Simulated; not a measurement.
**EuMn2P2: single point with PBEsol**

**Measured values to compare with.**

From “Magnetic phase crossover in strongly correlated EuMn2P2”, 2022, arxiv:2209.01707, for a bulk crystal of EuMn2P2: band gap 0.2 eV (from transport).

Crystal: EuMn2P2.

```xyz
5
Lattice="4.1430 0.0000 0.0000 -2.0715 3.5879 0.0000 0.0000 0.0000 7.0340" Properties=species:S:1:pos:R:3 pbc="T T T"
Eu    0.0000    0.0000    0.0000
Mn    2.0715    1.1960    2.6729
Mn    0.0000    2.3920    4.3611
P     2.0715    1.1960    5.2052
P     0.0000    2.3920    1.8288
```

```
Program             : unnamed code
Task                : single point
Functional          : PBEsol
Potentials or basis : built-in PAW
Cutoff              : 420 eV (not typed: the program's choice for these potentials)
k mesh              : 8 × 8 × 4
Occupations         : fermi-dirac, width 0.05 eV
Spin                : collinear spin, antiferromagnetic start
Starting moments    : [7.0, -4.0, 4.0, 0.0, 0.0] μB
```

```
Pressure               : -9.8 GPa
Largest force          : 1.096 eV/Å
Band gap on the k mesh : none (metal or under the smearing width)
Net moment             : 6.86 μB per cell
Absolute moment        : 14.97 μB per cell
Site moments           : Eu +6.65; Mn -3.61, +3.63; P -0.02 μB
```

Forces in eV/Å, atoms in the order of the input:
```
Eu   0.000  0.000  0.163
Mn   0.000  0.000  0.334
Mn   0.000  0.000 -0.518
P    0.000  0.000 -1.075
P    0.000  0.000  1.096
```

Stress tensor (GPa, compression positive):
```
 -8.49   0.00   0.00
  0.00  -8.49   0.00
  0.00   0.00 -12.50
```

Levels at points of the mesh, in eV from the Fermi level:
Spin up:
| k point | band 28 | band 29 | band 30 | band 31 | band 32 | band 33 | band 34 | band 35 | band 36 | band 37 |
| --- | --- | --- | --- | --- | --- | --- | --- | --- | --- | --- |
| (0.00, 0.00, 0.00) | -0.34 | -0.23 | -0.12 | 0.31 | 0.31 | 0.70 | 0.70 | 1.36 | 1.74 | 2.30 |
| (0.00, 0.00, -0.50) | -0.32 | -0.23 | -0.23 | -0.07 | -0.07 | 0.78 | 0.78 | 0.90 | 2.04 | 2.04 |
| (0.00, -0.50, 0.00) | -0.35 | -0.30 | -0.29 | -0.26 | -0.18 | -0.05 | 0.89 | 1.00 | 1.10 | 1.50 |
| (0.00, -0.50, -0.50) | -0.35 | -0.30 | -0.30 | -0.26 | -0.16 | 0.31 | 0.67 | 0.99 | 1.19 | 1.96 |
Spin down:
| k point | band 23 | band 24 | band 25 | band 26 | band 27 | band 28 |
| --- | --- | --- | --- | --- | --- | --- |
| (0.00, 0.00, 0.00) | -0.66 | 0.12 | 0.12 | 0.73 | 0.73 | 1.43 |
| (0.00, 0.00, -0.50) | -1.30 | -0.13 | -0.13 | 0.75 | 0.75 | 1.10 |
| (0.00, -0.50, 0.00) | -2.05 | -1.62 | -1.26 | -0.10 | 0.79 | 0.94 |
| (0.00, -0.50, -0.50) | -2.16 | -1.24 | -1.09 | 0.40 | 0.52 | 0.93 |

Run time: 33 s on 2 threads of Arm Neoverse V1 (shared host), peak memory 0.56 GiB.

Against the measured gap of EuMn2P2, 0.2 eV (from transport; “Magnetic phase crossover in strongly correlated EuMn2P2”, 2022, arxiv:2209.01707), the calculated 0.00 eV is off by -0.20 eV. Spin-orbit coupling on Eu is left out. The value is that of PBEsol on a finite k mesh, which can miss the band edges, without temperature or zero-point motion. Semilocal functionals fall short of measured gaps as a rule. The run's magnetic order (collinear spin, antiferromagnetic start) needn't be the measured crystal's.

Caveat: spin-orbit coupling is left out, which moves the levels of the heavy elements; without U or exact exchange the f levels are misplaced, which can close gaps and shift moments and volumes; the PAW data sets come from PBE, with cores solved anew for the run's functional, which leaves a small shift of forces and pressure; forces of over 1 eV/Å show positions far from the minimum, so gaps and moduli don't describe the material at rest. The state reached can hang on the start; a lower one may exist.
